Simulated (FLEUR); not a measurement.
ZrN: equation of state with PBE

The system is ZrN.

```
CELL_PARAMETERS angstrom
3.18725 0.00000 0.00000
-1.59362 2.76024 0.00000
0.00000 0.00000 5.49017
ATOMIC_POSITIONS crystal
Zr 0.66667 0.33333 0.75000
Zr 0.33333 0.66667 0.25000
N 0.00000 0.00000 0.50000
N 0.00000 0.00000 0.00000
```

The cell comes from a database or a generator and needn't be the stable form of this composition.

- Program: FLEUR MaX-R8.1 (later development tree)
- Task: equation of state
- Functional: PBE
- Potentials or basis: all-electron
- Basis: FLAPW
- Kmax: 4.58 1/bohr
- k mesh: 10 × 10 × 5
- Occupations: fermi-dirac, width 0.05 eV
- Spin: no spin polarisation

```yaml
Equilibrium_volume: 12.12 Å³/atom
Bulk_modulus_at_fixed_shape_and_positions: 245 GPa
Pressure_derivative_of_the_bulk_modulus: 4.4
```

Energy against volume, from the lowest point:
```tsv
volume (Å³/atom)	energy (meV/atom)
11.351	42.00
11.592	19.02
11.834	5.26
12.075	0.00
12.317	2.21
12.558	11.11
12.800	26.14
```

Caveat: the cell was scaled at fixed shape and fractional positions, which overstates the stiffness of a crystal with free parameters, most of all of layers and chains.
